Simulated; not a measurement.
# KF: LDA, GGA and meta-GGA on one cell, part 2 of 2

Aim: hold the geometry of KF and change the functional (LDA, PBEsol, r²SCAN), with LAPW and PAW, to see how pressure and electronic structure move. Some runs scale the volume too.

Several functionals; a database cell (COD).

### 8 r²SCAN, LAPW, volume × 0.96

input.yaml

```yaml
crystal:
  lattice:
    - [0.0, 2.6373671923, 2.6373671923]
    - [2.6373671923, 0.0, 2.6373671923]
    - [2.6373671923, 2.6373671923, 0.0]
  atoms:
    - { symbol: K, position: [0.0, 0.0, 0.0] }
    - { symbol: F, position: [0.5, 0.5, 0.5] }
kpoints:
  mp_grid: { grid: [9, 9, 9] }
scf:
  occupations: { method: fermi_dirac, width: 0.01 }
hamiltonian:
  xc: r2scan
  pseudopotentials: { kind: all_electron, lapw: { basis_error: 0.001 } }
output:
  forces: true
  stress: true
  eigenvalues: true
```

Command:

```console
$ dft run input.yaml --threads 1 --pin off --max-ram 2048MiB --backend cpu --events-out ev --progress --plain --runs-dir out
```

What it wrote, cut to the lines that bear on the results:

```text
LAPW: plane waves up to 7.412 Å⁻¹, error target 1.0e-3 eV per atom; small_component_spin mean_spin; F in spheres of 1.306 Å, 7 of its electrons in bands, Dirac shells []; K in spheres of 1.331 Å, 17 of its electrons in bands, Dirac shells []
[...]
Pseudopotentials: kind: all_electron
Pseudopotential: K, LAPW, valence charge 17, Koelling and Harmon's equation, gaussian nucleus
Pseudopotential: F, LAPW, valence charge 7, Koelling and Harmon's equation, gaussian nucleus
Functional definition: r2SCAN
[...]
Crystal: 2 atoms, lattice volume = 36.690 Å³
Basis set: ecut = 209.31411770173173 eV, 259 PW (Γ), exchange–correlation at level 3
Bands: 16, of which v1, the nominal top of the filled ones, is band 12 counted from 1 (11 counted from 0)
Symmetry: 48 space group operations
Space group: Fm-3m (ITA 225), of the structure as read, at distance tolerance 3.3e-5 Å
k-points: 35 of 729
[...]
SCF iter   8: F=-19112.862429 eV  HF=-19112.862429 eV  |F-HF|=2.68e-9  |Δ(HF+E_count)|=   6.57e-8  Δρ=1.56e-6  dr2=1.34e-9  dr2_τ=3.08e-10  ethr=3.69e-10  ⟨swp⟩=2.0  Hψ=1715  notcnv=0
[...]
SCF converged after 8 iterations
Free energy (F): -19112.862429 eV
[...]
E sigma→0 (E₀):  -19112.862429 eV
Fermi energy:    5.085095 eV
[...]
--- Forces (eV/Å), atoms counted from 1 ---
  atom   1  K     -0.00000000     0.00000000    -0.00000000
  atom   2  F      0.00000000    -0.00000000     0.00000000
[...]
--- Stress (GPa, compression-positive) ---
        0.909400       0.000000       0.000000
        0.000000       0.909400      -0.000000
        0.000000      -0.000000       0.909400
  P = ⅓ Tr σ = 0.9094 GPa (9.094 kbar)
--- Band table (eV; the first three rows and the last of 35) ---
  k-point 0: bands = ["-347.8605", "-272.2696", "-272.2696", "-272.2696", "-25.4139", "-18.2613", "-7.8577", "-7.8577", "-7.8577", "1.5519", "1.5519", "1.5519", "8.5982", "13.1202", "13.1202", "13.1202"]
[...]
```

Run time: 5.1 s. Hardware: 1 thread of Arm Neoverse V2, shared host.

In short: pressure 0.91 GPa; gap on the k mesh 7.05 eV (an odd mesh misses the zone boundary).

### 9 r²SCAN, PAW, volume × 0.96

input.yaml, as its differences from that of step 8:

```diff
@@ -14,3 +14,3 @@
   xc: r2scan
-  pseudopotentials: { kind: all_electron, lapw: { basis_error: 0.001 } }
+  pseudopotentials: { kind: paw }
 output:
@@ -19 +19,2 @@
   eigenvalues: true
+  efg: { contact_densities: true }
```

Command:

```console
$ dft run input.yaml --threads 1 --pin off --max-ram 2048MiB --backend cpu --events-out ev --progress --plain --runs-dir out
```

What it wrote, cut to the lines that bear on the results:

```text
[...]
Pseudopotentials: kind: paw
Pseudopotential: K, paw, valence charge 9, recommended cutoff 500 eV (meta_gga)
Pseudopotential: F, paw, valence charge 7, recommended cutoff 500 eV (meta_gga)
Functional definition: r2SCAN
[...]
Crystal: 2 atoms, lattice volume = 36.690 Å³
Basis set: ecut = 500 eV, 941 PW (Γ), exchange–correlation on 120×120×120 points (64 copies of the dense FFT grid, shifted against one another)
Bands: 12, of which v1, the nominal top of the filled ones, is band 8 counted from 1 (7 counted from 0)
Symmetry: 48 space group operations
Space group: Fm-3m (ITA 225), of the structure as read, at distance tolerance 3.3e-5 Å
k-points: 35 of 729
[...]
SCF iter   1: F=—  HF=-2355.149788 eV  |F-HF|=—  |Δ(HF+E_count)|=         —  Δρ=7.46e-3  dr2=1.88e-2  dr2_τ=2.82e-2  ethr=1.77e-3  ⟨swp⟩=6.4  Hψ=2876  notcnv=0
[...]
Fermi energy:    4.720371 eV
[...]
--- Forces (eV/Å), atoms counted from 1 ---
  atom   1  K     -0.00000000     0.00000000     0.00000000
  atom   2  F      0.00000000    -0.00000000    -0.00000000
[...]
--- Stress (GPa, compression-positive) ---
        0.924577       0.000000      -0.000000
       -0.000000       0.924577       0.000000
        0.000000      -0.000000       0.924577
  P = ⅓ Tr σ = 0.9246 GPa (9.246 kbar)
--- PAW observables at the nuclei: V_zz in 10²¹ V/m², potentials from the cell's mean, atoms counted from 1 ---
  atom   1  K  V_zz =    -0.000000   η = 0.0000   by run symmetry: forbidden
            electrostatic potential = -2064.227892 V   contact ρ = 34723.185411 e/Å³
  atom   2  F  V_zz =    +0.000000   η = 0.0000   by run symmetry: forbidden
            electrostatic potential = -737.096273 V   contact ρ = 3119.745354 e/Å³
--- Band table (eV; the first three rows and the last of 35) ---
  k-point 0: bands = ["-25.7450", "-18.6202", "-8.1960", "-8.1960", "-8.1960", "1.1886", "1.1886", "1.1886", "8.2319", "12.7542", "12.7542", "12.7542"]
[...]
```

Run time: 3.2 s. Hardware: 1 thread of Arm Neoverse V2, shared host.

Result: pressure 0.92 GPa; gap on the k mesh 7.04 eV (an odd mesh misses the zone boundary).

### 10 Functionals side by side

| run | pressure (GPa) | gap on the k mesh (eV) | SCF cycles, all passes |
| --- | --- | --- | --- |
| LDA, LAPW | -3.54 | 5.79 | 8 |
| LDA, PAW | -3.54 | 5.80 | 6 |
| PBEsol, LAPW | -0.72 | 6.03 | 8 |
| PBEsol, PAW | -0.72 | 6.04 | 6 |
| r²SCAN, LAPW | -0.56 | 6.82 | 8 |
| r²SCAN, PAW | -0.55 | 6.82 | 6 |
| r²SCAN, LAPW, volume × 0.96 | 0.91 | 7.05 | 8 |
| r²SCAN, PAW, volume × 0.96 | 0.92 | 7.04 | 6 |

Highest filled and lowest empty level at the labelled points (eV from each run's valence-band top):

```
point  LDA top  LDA bottom  PBEsol top  PBEsol bottom  r²SCAN top  r²SCAN bottom
    Γ     0.00        5.79        0.00           6.03        0.00           6.82
    X    -0.06        7.92       -0.06           8.11       -0.05           8.78
    U    -0.20        8.67       -0.19           8.86       -0.18           9.54
    K    -0.20        8.67       -0.19           8.86       -0.18           9.54
    Γ     0.00        5.79        0.00           6.03        0.00           6.82
    L    -0.36        8.79       -0.35           8.97       -0.33           9.68
    W    -0.17        9.45       -0.16           9.63       -0.15          10.33
    X    -0.06        7.92       -0.06           8.11       -0.05           8.78
```

### 11 Summary of results

What follows sums up all 2 parts.

| quantity | value |
| --- | --- |
| pressure, LDA (LAPW) | -3.54 GPa |
| pressure, PBEsol (LAPW) | -0.72 GPa |
| pressure, r²SCAN (LAPW) | -0.56 GPa |
| pressure, r²SCAN, LAPW, volume × 0.96 | 0.91 GPa |
| gap, LDA | 5.79 eV |
| gap, PBEsol | 6.03 eV |
| gap, r²SCAN | 6.82 eV |

At the same cell the pressure rises in the order LDA (-3.5 GPa) < PBEsol (-0.7 GPa) < r²SCAN (-0.6 GPa) (LAPW): the lower it is, the smaller the cell that the functional wants. Gaps: LDA 5.79, PBEsol 6.03, r²SCAN 6.82 eV. These are Kohn-Sham gaps; semilocal ones mostly lie below the measured gap. A straight line through the two r²SCAN volumes puts zero pressure near 18.82 Å³/atom. Over the pairs set side by side here (LDA, PBEsol, r²SCAN, r²SCAN), PAW stays within 0.02 GPa of LAPW.
